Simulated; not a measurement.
A first try at a Berry-phase polarisation of SnO2, space group P4_2/mnm, using the program through its Python package.

The script, `sno2_berry.py`:
```python
"""Change of polarisation in SnO2 when one atom moves."""

import dft as az
import numpy as np


def main() -> None:
    lattice = az.Lattice.of(
        (4.738, 0.0, 0.0),
        (0.0, 4.738, 0.0),
        (0.0, 0.0, 3.1865),
    )
    sites = [
        ("Sn", (0.0, 0.0, 0.0)),
        ("Sn", (0.5, 0.5, 0.5)),
        ("O", (0.3071, 0.3071, 0.0)),
        ("O", (0.1929, 0.8071, 0.5)),
        ("O", (0.6929, 0.6929, 0.0)),
        ("O", (0.8071, 0.1929, 0.5)),
    ]
    xtal = az.Crystal(lattice=lattice)
    for symbol, position in sites:
        xtal = xtal.atom(symbol, position)

    def solve(structure):
        return (
            structure.calculation()
            .functional("PBEsol")
            .pseudopotentials("paw")
            .basis(31 * az.Ry)
            .kpoints(spacing=0.4, center="monkhorst-pack")
            .occupations("fixed")
            .polarization()
            .run()
            .polarization()
        )


    vectors = np.array(xtal.lattice.vectors)
    shifted = xtal.move(4, to=np.array(xtal.sites[4].position) + 0.01 * np.linalg.inv(vectors)[1])
    before, after = solve(xtal), solve(shifted)
    for label, p in (("as typed", before), ("shifted", after)):
        print(label, "reduced polarisation:", [round(axis.reduced, 4) for axis in p.axes], "modulo", p.modulus)
    # take the change on the nearest branch, then turn it into a dipole per cell
    change = np.array([b.reduced - a.reduced for a, b in zip(before.axes, after.axes)])
    change -= before.modulus * np.round(change / before.modulus)
    dipole = change @ vectors
    print("dipole change (e A):", np.round(dipole, 4) + 0.0)
    print("column of the Born charge of", xtal.sites[4].symbol, "for a shift along y:", np.round(dipole / 0.01, 2) + 0.0)


if __name__ == "__main__":
    main()
```

Running `python sno2_berry.py` prints:
```text
Traceback (most recent call last):
  File "sno2_berry.py", line 53, in <module>
    main()
    ~~~~^^
  File "sno2_berry.py", line 41, in main
    before, after = solve(xtal), solve(shifted)
                    ~~~~~^^^^^^
  File "sno2_berry.py", line 34, in solve
    .run()
     ~~~^^
  ...
dft.errors.InputError: .kpoints: center="monkhorst-pack" beside spacing= or density=, whose divisions the engine derives: the centring is half a step where a division is even and none where it is odd, and no deck key says so. Give the divisions (mesh= or length=), or center="gamma", with shift=0.5 for a mesh half a step off Γ  [kpoints.mp_grid.shift]
```
(Library frames cut from the traceback.)

Find the fault and give the corrected script.

The fault: a Monkhorst-Pack centre can't go with a spacing. The correction:

```diff
--- before
+++ after
@@ -30,3 +30,3 @@
             .basis(31 * az.Ry)
-            .kpoints(spacing=0.4, center="monkhorst-pack")
+            .kpoints(4, 4, 5, center="gamma")
             .occupations("fixed")
```

The mended script runs so:

Running `python sno2_berry.py` prints:
```text
as typed reduced polarisation: [20.0, 20.0, 14.0] modulo 2
shifted reduced polarisation: [19.9984, 19.9957, 12.0] modulo 2
dipole change (e A): [-0.0074 -0.0206  0.    ]
column of the Born charge of O for a shift along y: [-0.74 -2.06  0.  ]
```

What to keep in mind:
- The starting cell is as deposited in a crystallographic database; the results hold for this polymorph, which needn't be the stable one.
- Polarisation is defined up to a quantum, so only the change along a continuous path has meaning.
- Hardware and time: 19 s on 1 thread of Arm Neoverse V2, with other jobs on the host, peak memory 0.4 GiB.

(Lines on the test bed's own set-up are left out of the output.)
